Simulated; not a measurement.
F in its lowest state found on the top face of a (101) slab of SiNi2 (P6_3/mmc (No. 194)), 5 planes, outer planes Si2Ni (top) and Si2Ni (bottom); 1 a cell of 23.02 Å², its atoms last:

```yaml
crystal:
  lattice:
    - [3.86846, 0.00000, 0.00000]
    - [-1.93423, 5.94983, 0.00000]
    - [0.00000, 0.00000, 24.99868]
  atoms:
    - { symbol: Si, position: [0.02031, 0.04063, 0.34002] }
    - { symbol: Ni, position: [0.65853, 0.31705, 0.34925] }
    - { symbol: Si, position: [0.29674, 0.59347, 0.35848] }
    - { symbol: Ni, position: [0.84958, 0.69916, 0.39539] }
    - { symbol: Ni, position: [0.48779, 0.97558, 0.40462] }
    - { symbol: Ni, position: [0.12600, 0.25200, 0.41385] }
    - { symbol: Si, position: [0.67884, 0.35768, 0.45077] }
    - { symbol: Ni, position: [0.31432, 0.62765, 0.46148] }
    - { symbol: Si, position: [0.95691, 0.90911, 0.46772] }
    - { symbol: Ni, position: [0.51399, 0.02249, 0.50420] }
    - { symbol: Ni, position: [0.14713, 0.29062, 0.52259] }
    - { symbol: Ni, position: [0.77414, 0.54508, 0.53033] }
    - { symbol: Si, position: [0.35062, 0.69754, 0.55734] }
    - { symbol: Ni, position: [0.96477, 0.92396, 0.56241] }
    - { symbol: Si, position: [0.61377, 0.22553, 0.57696] }
    - { symbol: F, position: [0.61616, 0.22470, 0.64105] }
```

These are results of an electronic-structure code, DFT PBEsol, scalar-relativistic, plane waves, PAW, not measurements. Plane waves to 420 eV, a k mesh through Γ of 8×5×1 on the computed 16-atom cell and Gaussian smearing (0.10 eV); no spin polarisation. The cell repeats along c with a dipole correction in the vacuum.

The clean top face has a work function of 4.84 eV. Adsorption changes the slab's dipole along +c by Δp = -0.0754 e·Å a cell (-0.36 D an adsorbate).

Problem. What change of work function does the Helmholtz equation give?

Solution. A sheet of dipoles makes a step in an electron's potential energy of −e·Δp/(ε0·A), and e/ε0 = 180.95 eV·Å for Δp in e·Å: −180.95 × (-0.0754)/23.02 = +0.59 eV. This is the change of φ(top) − φ(bottom). If the bottom face is unmoved, φ(top) becomes 5.43 eV.

Problem. How does that compare with the calculation?

Solution. φ(top) changes by +0.66 eV and φ(bottom) by +0.07 eV, so their difference changes by +0.59 eV. The slab is thin enough for the adsorbate to shift the Fermi level against the bottom face too.

Problem. What does the sign say about the electrons?

Solution. The change of dipole points into the surface (negative end outward), so the work function rises. Electrons gather on the vacuum side. Δp also holds the adsorbate's own dipole and the moves of the surface atoms, so it isn't a charge transfer alone.

Cost: 3 runs of about 71 core-minutes in all, on Intel Xeon Platinum 8488C (Sapphire Rapids) (shared hosts).